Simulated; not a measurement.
**CuCl2: relaxation of cell and atoms with PBEsol+U**

CuCl2:

```
CELL_PARAMETERS angstrom
4.52065 0.00000 0.00000
0.00000 4.52065 0.00000
0.00000 0.00000 4.31771
ATOMIC_POSITIONS crystal
Cu 0.00000 0.00000 0.00000
Cl 0.00000 0.50000 0.00000
Cl 0.50000 0.00000 0.00000
```

Measurements of this composition are mostly on another form, of space group No. 12.

| Property | Result |
| --- | --- |
| Program | unnamed code |
| Task | relaxation of cell and atoms |
| Functional | PBEsol |
| Potentials or basis | built-in PAW |
| Cutoff | 420 eV (not typed: the program's choice for these potentials) |
| k mesh | 6 × 6 × 6 |
| Occupations | fermi-dirac, width 0.05 eV |
| Spin | no spin polarisation |
| Hubbard terms | Cu d U = 5 eV |
| Hubbard projectors | ortho-atomic (the default) |
| Double counting | fll (the default) |

The relaxed volume is 30.04 Å³/atom and the relaxed cell is a = 4.476 Å, b = 4.476 Å, c = 4.498 Å, α = 90.00°, β = 90.00°, γ = 90.00°. The space group after relaxing (to 0.05 Å) is P4/mmm (No. 123), the energy gained by relaxing is 3.0 meV/atom and the ionic steps are 10. The pressure after relaxing is 0.0 GPa and the band gap on the k mesh is none (metal or under the smearing width).

Step by step:
```tsv
step	energy change (eV)	largest force (eV/Å)	volume (Å³)
1	0.0000	0.0000	88.24
2	-0.0066	0.0000	87.43
3	-0.0091	0.0000	86.58
4	-0.0091	0.0000	86.68
5	-0.0091	0.0000	86.76
6	-0.0091	0.0000	87.46
7	-0.0090	0.0000	88.46
8	-0.0089	0.0000	89.85
9	-0.0089	0.0000	90.12
10	-0.0091	0.0000	90.12
```

Final structure:
```
Cu Cl
1.0
     4.47619    0.00000    0.00000
     0.00000    4.47619    0.00000
     0.00000    0.00000    4.49780
Cu Cl
1 2
Direct
  0.00000 0.00000 0.00000
  0.00000 0.50000 0.00000
  0.50000 0.00000 0.00000
```

Levels at points of the mesh, in eV from the Fermi level:
| k point | band 15 | band 16 | band 17 | band 18 | band 19 | band 20 |
| --- | --- | --- | --- | --- | --- | --- |
| (0.00, 0.00, 0.00) | -0.79 | -0.62 | -0.62 | 3.18 | 6.38 | 9.40 |
| (0.00, 0.00, -0.50) | -1.01 | -0.60 | -0.60 | 3.87 | 7.05 | 8.75 |
| (0.00, -0.50, 0.00) | -1.06 | -0.76 | -0.64 | 6.38 | 7.77 | 8.31 |
| (0.00, -0.50, -0.50) | -0.95 | -0.87 | -0.74 | 6.00 | 7.68 | 8.64 |
| (-0.50, -0.50, 0.00) | -0.61 | 0.28 | 1.90 | 6.65 | 8.19 | 8.19 |
| (-0.50, -0.50, -0.50) | -0.83 | 0.29 | 1.91 | 4.62 | 7.80 | 8.97 |

Eigenvalues of the final occupation matrices:
```csv
site,spin,trace,eigenvalues
site 1,1,4.84,0.86 0.99 1.00 1.00 1.00
```

It took 58 s on 2 threads of Intel(R) Xeon(R) Processor @ 2.50GHz (Skylake/Cascade Lake) (shared host), peak memory 0.46 GiB.

Caveat: the plane-wave basis is chosen anew once the cell has moved, so the energies of steps on either side of that aren't comparable; this functional lacks dispersion, which binds the layers, so the pressure and a relaxed spacing across them are unreliable; an odd number of electrons without spin polarisation forces a metal; a magnetic or distorted state may lie lower; the run has no spin polarisation; U without spin polarisation on a metal has little footing; the PAW data sets come from PBE, with cores solved anew for the run's functional, which leaves a small shift of forces and pressure.
